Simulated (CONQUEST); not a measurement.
**TiRh under changes of volume**

One of the cells (15.116 Å³/atom); the others are scaled copies at fixed shape and fractional positions:

```
Rh Ti
1.0
     3.11520    0.00000    0.00000
     0.00000    3.11520    0.00000
     0.00000    0.00000    3.11520
Rh Ti
1 1
Direct
  0.00000 0.00000 0.00000
  0.50000 0.50000 0.50000
```

The cell comes from a database or a generator and needn't be the stable form of this composition.

- Program: CONQUEST 1.3
- Functional: PBE
- Potentials or basis: PseudoDojo NC PBE, DZP, grid of 36 × 36 × 36 points
- k mesh: 9 × 9 × 9
- Occupations: fermi-dirac, width 0.05 eV
- Spin: no spin polarisation

| volume (Å³/atom) | energy over the lowest point (meV/atom) | pressure (GPa) |
| --- | --- | --- |
| 14.209 | ? | ? |
| 14.511 | 17.57 | 8.7 |
| 14.813 | 5.10 | 4.7 |
| 15.116 | 0.00 | 0.2 |
| 15.418 | 3.09 | -3.1 |
| 15.720 | 11.45 | -6.1 |
| 16.023 | 26.54 | -9.2 |

What does the run at 14.209 Å³/atom give?

Energy over the lowest point 39.57 meV/atom; pressure 14.1 GPa.

Worked out: A Birch-Murnaghan fit of order 3 (a polynomial in V^(-2/3)) to the other rows has its minimum at 15.16 Å³/atom with B0 = V·E''(V) = 187 GPa and B' = 4.0. It gives 38.91 meV/atom at 14.209 Å³/atom, against the run's 39.57, and -dE/dV = 13.8 GPa, against 14.1.

Energies are extrapolated to zero smearing.

Caveats: the basis of atomic orbitals isn't converged, which shifts pressures, moduli and gaps.

Cost: 7 timed runs behind this (PBE equation of state) needed 83 to 91 s of wall time each (median 88 s), on one thread of AMD EPYC 9B45 (Zen 5). Launch command: `OMP_NUM_THREADS=1 Conquest`. The hosts were shared, so the times are rough.
